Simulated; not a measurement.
A relaxation computed with an electronic-structure code, from input to last step.

```yaml
crystal:
  lattice:
    - [3.2066002749, 0.0, 0.0]
    - [-1.6033001374, 2.7769972978, 0.0]
    - [0.0, 0.0, 4.7420465272]
  atoms:
    - { symbol: Mg, position: [0.0, 0.0, 0.0] }
    - { symbol: H, position: [0.3333333333, 0.6666666667, 0.4278939476] }
    - { symbol: H, position: [0.6666666667, 0.3333333333, 0.5721060524] }
    - { symbol: O, position: [0.3333333333, 0.6666666667, 0.221618386] }
    - { symbol: O, position: [0.6666666667, 0.3333333333, 0.778381614] }
basis:
  ecutwfc: 420
kpoints:
  mp_grid: { grid: [9, 9, 6] }
hamiltonian:
  xc: pbe
  dispersion: d3bj
scf:
  occupations: { method: gaussian, width: 0.02 }
output:
  forces: true
  stress: true
  eigenvalues: true
  write_density: true
  write_potential: true
  elf: true
  volumetric_format: npy
relax:
  adjacent_minimum: "off"
  f_tol: 0.01
  max_steps: 30
  cell: { stress_tol: 0.1, fix: [volume] }
```

```bash
dft run input.yaml --threads 1 --pin off --max-ram 2560MiB --backend cpu --events-out ev --progress --plain --runs-dir out
```

Method: DFT PBE+D3(BJ), scalar-relativistic, plane waves, PAW.

The volume is held at 1.06 times that of the relaxed cell.

Of 5 frames 5 are shown, positions in Å and forces in eV/Å; the SCF threshold varies from step to step. Steps run on the plane waves of an earlier cell, with a Pulay correction in the pressure. The basis is chosen afresh for the last frame, the zero of the energies, and at times for earlier ones too; energy and pressure step there, also at an unchanged geometry.

```xyz
5
Lattice="3.2066 0.0000 0.0000 -1.6033 2.7770 0.0000 0.0000 0.0000 4.7420" Properties=species:S:1:pos:R:3:forces:R:3 pbc="T T T" step=1 free_energy_over_end_meV_per_atom=1.60 pressure_GPa=-4.47
Mg    0.0000    0.0000    0.0000    0.0000    0.0000    0.0000
H     0.0000    1.8513    2.0291    0.0000    0.0000   -0.4234
H     1.6033    0.9257    2.7130    0.0000    0.0000    0.4234
O     0.0000    1.8513    1.0509    0.0000    0.0000    0.2452
O     1.6033    0.9257    3.6911    0.0000    0.0000   -0.2452
5
Lattice="3.2012 0.0000 0.0000 -1.6006 2.7723 0.0000 0.0000 0.0000 4.7580" Properties=species:S:1:pos:R:3:forces:R:3 pbc="T T T" step=2 free_energy_over_end_meV_per_atom=0.17 pressure_GPa=-3.07
Mg    0.0000    0.0000    0.0000    0.0000    0.0000    0.0000
H     0.0000    1.8482    2.0127    0.0000    0.0000   -0.1313
H     1.6006    0.9241    2.7453    0.0000    0.0000    0.1313
O     0.0000    1.8482    1.0410    0.0000    0.0000    0.0895
O     1.6006    0.9241    3.7170    0.0000    0.0000   -0.0895
5
Lattice="3.1907 0.0000 0.0000 -1.5953 2.7632 0.0000 0.0000 0.0000 4.7895" Properties=species:S:1:pos:R:3:forces:R:3 pbc="T T T" step=3 free_energy_over_end_meV_per_atom=-0.10 pressure_GPa=-2.24
Mg    0.0000    0.0000    0.0000    0.0000    0.0000    0.0000
H     0.0000    1.8421    2.0090    0.0000    0.0000    0.0206
H     1.5953    0.9211    2.7805    0.0000    0.0000   -0.0206
O     0.0000    1.8421    1.0409    0.0000    0.0000   -0.0235
O     1.5953    0.9211    3.7487    0.0000    0.0000    0.0235
5
Lattice="3.1903 0.0000 0.0000 -1.5952 2.7629 0.0000 0.0000 0.0000 4.7906" Properties=species:S:1:pos:R:3:forces:R:3 pbc="T T T" step=4 free_energy_over_end_meV_per_atom=-0.10 pressure_GPa=-2.27
Mg    0.0000    0.0000    0.0000    0.0000    0.0000    0.0000
H     0.0000    1.8419    2.0092    0.0000    0.0000   -0.0021
H     1.5952    0.9210    2.7814    0.0000    0.0000    0.0021
O     0.0000    1.8419    1.0406    0.0000    0.0000    0.0029
O     1.5952    0.9210    3.7500    0.0000    0.0000   -0.0029
5
Lattice="3.1903 0.0000 0.0000 -1.5952 2.7629 0.0000 0.0000 0.0000 4.7906" Properties=species:S:1:pos:R:3:forces:R:3 pbc="T T T" step=5 free_energy_over_end_meV_per_atom=0.00 pressure_GPa=-2.27
Mg    0.0000    0.0000    0.0000    0.0000    0.0000    0.0000
H     0.0000    1.8419    2.0092    0.0000    0.0000   -0.0021
H     1.5952    0.9210    2.7814    0.0000    0.0000    0.0021
O     0.0000    1.8419    1.0406    0.0000    0.0000    0.0030
O     1.5952    0.9210    3.7500    0.0000    0.0000   -0.0030
```

Time: 13 s on 1 thread of Arm Neoverse V1 (shared host), peak memory 0.33 GiB.